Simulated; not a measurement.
The system is YbS.

```
CELL_PARAMETERS angstrom
0.00000 2.83850 2.83850
2.83850 0.00000 2.83850
2.83850 2.83850 0.00000
ATOMIC_POSITIONS crystal
Yb 0.50000 0.50000 0.50000
S 0.00000 0.00000 0.00000
```

```yaml
Program: an electronic-structure code
Task: relaxation of cell and atoms
Functional: revPBE
Dispersion: D3(BJ)
Potentials_or_basis: built-in PAW
Cutoff: "420 eV (not typed: the program's choice for these potentials)"
k_mesh: 8 × 8 × 8
Occupations: fermi-dirac, width 0.05 eV
Spin: collinear spin, ferromagnetic start
Starting_moments: "[1.0, 0.0] μB"
```

At the start: volume 22.87 Å³/atom.

Question: Where does the relaxation end?

Answer: It ends after 7 steps and the volume is 20.43 Å³/atom (-10.7 %); space group Fm-3m (No. 225, to 0.05 Å); moment 0.00 μB per cell.

The path:
```csv
step,energy change (eV),largest force (eV/Å),volume (Å³)
1,0.0000,0.0000,45.74
2,-0.0899,0.0000,39.37
3,-0.1015,0.0000,41.19
4,-0.1021,0.0000,40.89
5,-0.1013,0.0000,40.89
6,-0.1013,0.0000,40.86
7,-0.1013,0.0000,40.86
```

Final structure:
```xyz
2
Lattice="0.0000 2.7338 2.7338 2.7338 0.0000 2.7338 2.7338 2.7338 0.0000" Properties=species:S:1:pos:R:3 pbc="T T T"
Yb    2.7338    2.7338    2.7338
S     0.0000    0.0000    0.0000
```

Caveat: the plane-wave basis is chosen anew once the cell has moved, so the energies of steps on either side of that aren't comparable; the volume moved by -11 % from the deposited cell, more than functionals usually miss; without U or exact exchange the f levels are misplaced, which can close gaps and shift moments and volumes; the PAW data sets come from PBE, with cores solved anew for the run's functional, which leaves a small shift of forces and pressure; the starting moments weren't kept.

Time and hardware: the revPBE+D3(BJ) cell relaxation behind this (2 atoms in its input) took 15 s (wall time) on 2 threads of Arm Neoverse V1, with a peak memory of 0.36 GiB. The command was `dft run input.yaml --threads 2 --pin off --max-ram 5632MiB --backend cpu --events-out ev --progress --plain --runs-dir out`. The host was shared, so the time is rough. The program was a development build.
